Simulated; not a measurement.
Set up this calculation, as the native input.

```
Task                : single point
Functional          : PBEsol
Potentials or basis : built-in PAW
Cutoff              : 420 eV (not typed: the program's choice for these potentials)
k mesh              : 9 × 9 × 4
Occupations         : fermi-dirac, width 0.05 eV
Spin                : collinear spin, ferromagnetic start
Starting moments    : [0.0, 0.15, 0.25] μB
Fixed moment        : 0.4 μB
```

Crystal: CuNiAu.

```
CELL_PARAMETERS angstrom
2.74582 0.00000 0.00000
-1.37291 2.37795 0.00000
0.00000 0.00000 6.34098
ATOMIC_POSITIONS crystal
Au 0.33333 0.66667 0.99786
Cu 0.00000 0.00000 0.35092
Ni 0.66667 0.33333 0.65122
```

The cell comes from a database or a generator and needn't be the stable form of this composition.

One way to write it, as run:

input.yaml

```yaml
crystal:
  lattice:
    - [2.7458229106, 0.0, 0.0]
    - [-1.3729114553, 2.3779523948, 0.0]
    - [0.0, 0.0, 6.3409791168]
  atoms:
    - { symbol: Au, position: [0.3333333333, 0.6666666667, 0.997856] }
    - { symbol: Cu, position: [0.0, 0.0, 0.350923], spin: 0.15 }
    - { symbol: Ni, position: [0.6666666667, 0.3333333333, 0.651221], spin: 0.25 }
hamiltonian:
  xc: pbesol
  pseudopotentials: { kind: paw }
magnetization:
  spin_polarized: true
  initial_magnetization: 0.4
  spin_locking: { lock_magnetization: hard }
kpoints:
  mp_grid: { grid: [9, 9, 4] }
scf:
  occupations: { method: fermi_dirac, width: 0.05 }
  lower_state_search: "off"
output:
  forces: true
  stress: true
  eigenvalues: true
```

Potentials or basis: built-in PAW.

The run is started by

```console
$ dft run input.yaml --threads 2 --pin off --max-ram 5632MiB --backend cpu --events-out ev --progress --plain --runs-dir out
```

Results of the run:

* Pressure: -6.8 GPa
* Largest force: 0.045 eV/Å
* Net moment: 0.40 μB per cell
* Absolute moment: 0.47 μB per cell
* Site moments: Au +0.00; Cu +0.01; Ni +0.42 μB

Caveat: the total moment is fixed, so each spin has its own Fermi level; the PAW data sets come from PBE, with cores solved anew for the run's functional, which leaves a small shift of forces and pressure; the thresholds are loose for stress.

Run time: 18 s on 2 threads of Intel(R) Xeon(R) Processor @ 2.50GHz (Skylake/Cascade Lake) (shared host), peak memory 0.41 GiB.
